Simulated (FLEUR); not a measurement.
Runs of FLEUR MaX-R8.1 (later development tree) on Li2Se. Symmetry: Fm-3m, No. 225, cubic system. Conventional cell: a = 6.005 Å, b = 6.005 Å, c = 6.005 Å, α = 90.00°, β = 90.00°, γ = 90.00°. Se (site symmetry m-3m) has 8 Li at 2.60 Å as nearest neighbours. Li (site symmetry -43m) has 4 Se at 2.60 Å as nearest neighbours. 

| task | level | cell | muffin-tin radii | max iterations | mixing factor | mixer | mixer history | gap on the mesh (eV) |
| --- | --- | --- | --- | --- | --- | --- | --- | --- |
| band structure | LDA | as given | Se 2.58, Li 1.97 bohr | 60 | 0.05 | Anderson | 15 | 2.82 |
| single point | PBEsol | atoms moved at random, drawn with an rms of 0.05 Å | Se 2.5, Li 1.91 bohr | 60 | 0.05 | Anderson | 15 | 2.80 |
| single point | PBEsol | as given | Se 2.5, Li 1.91 bohr | 60 | 0.05 | Anderson | 15 | (a) |
| band structure | r2SCAN | as given | Se 2.58, Li 1.97 bohr | 80 | 0.05 | Anderson | 30 | 3.45 |

Alike in all rows: potentials or basis all-electron, FLAPW; no spin polarisation; k mesh 8 × 8 × 8; smearing fermi-dirac 0.05 eV; kmax 4.1 1/bohr.

Task: Estimate the missing entries.

Result: (a) 2.84.

Caveats: the meta-GGA is that of a development version, with a GGA for the radial functions and cores and without core tails (some runs).

A k mesh can miss the band edges, and the runs leave out spin-orbit coupling on Se.

Wall times with 3 atoms in the input: LDA band structure, 13 s on 4 MPI ranks of Intel Xeon Platinum 8488C (Sapphire Rapids); r2SCAN band structure, 17 s on 4 MPI ranks of Arm Neoverse V2; PBEsol single point (2 runs), 21 s to 6.9 min each on 4 MPI ranks of Arm Neoverse V1. Each time covers all that its run computed. The hosts were shared with other jobs.
